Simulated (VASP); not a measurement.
# BN: how does this run end? (transport in the constant relaxation-time approximation)

BN, P6_3/mmc (no. 194), 4 atoms in the cell. PBE, Boltzmann transport, constant relaxation time; PAW potentials N, B (PBE set).

INCAR:
```
SYSTEM = BN
PREC = Accurate ; ENCUT = 520
EDIFF = 1E-8 ; LREAL = .False.
LASPH = .True. ; LWAVE = .False.
LCHARG = .False. ; ALGO = Normal
NELM = 100 ; ISMEAR = 0
SIGMA = 0.01 ; EFERMI = MIDGAP
GGA = PE ; ELPH_MODE = TRANSPORT
ELPH_SCATTERING_APPROX = CRT ; TRANSPORT_RELAXATION_TIME = 1E-14
ELPH_ISMEAR = -24 ; ELPH_SELFEN_TEMPS = 300 500 700 900
ELPH_SELFEN_CARRIER_DEN = -1e20 -1e19 -1e18 -1e17 1e17 1e18 1e19 1e20 ; TRANSPORT_NEDOS = 2001
ELPH_FERMI_NEDOS = 2001 ; KPAR = 4
ELPH_NBANDS = 16
```

KPOINTS:
```
Automatic mesh
0
Gamma
  9 9 3
  0 0 0
```

KPOINTS_ELPH:
```
Automatic mesh
0
Gamma
  30 30 10
  0 0 0
```

POSCAR:
```
BN
1.0
    2.4982400000      0.0000000000      0.0000000000
   -1.2491200000      2.1635393048      0.0000000000
    0.0000000000      0.0000000000      6.6357000000
N B
2 2
Direct
    0.6666666667      0.3333333333      0.2500000000
    0.3333333333      0.6666666667      0.7500000000
    0.6666666667      0.3333333333      0.7500000000
    0.3333333333      0.6666666667      0.2500000000
```

Commands:
```
cat potpaw_PBE.64/N/POTCAR potpaw_PBE.64/B/POTCAR > POTCAR
mpirun -np 4 vasp_std > vasp.out
```

## Answer

VASP stops with «ELPH_SCATTERING_APPROX was not specified or recognized. Must be one or a combination of CRTA, SERTA, ERTA_TAU, ERTA_LAMBDA, MRTA_TAU or MRTA_LAMBDA».

Cause: misspelt approximation.

Changes that mend it:
```
- ELPH_SCATTERING_APPROX = CRT
+ ELPH_SCATTERING_APPROX = CRTA
```
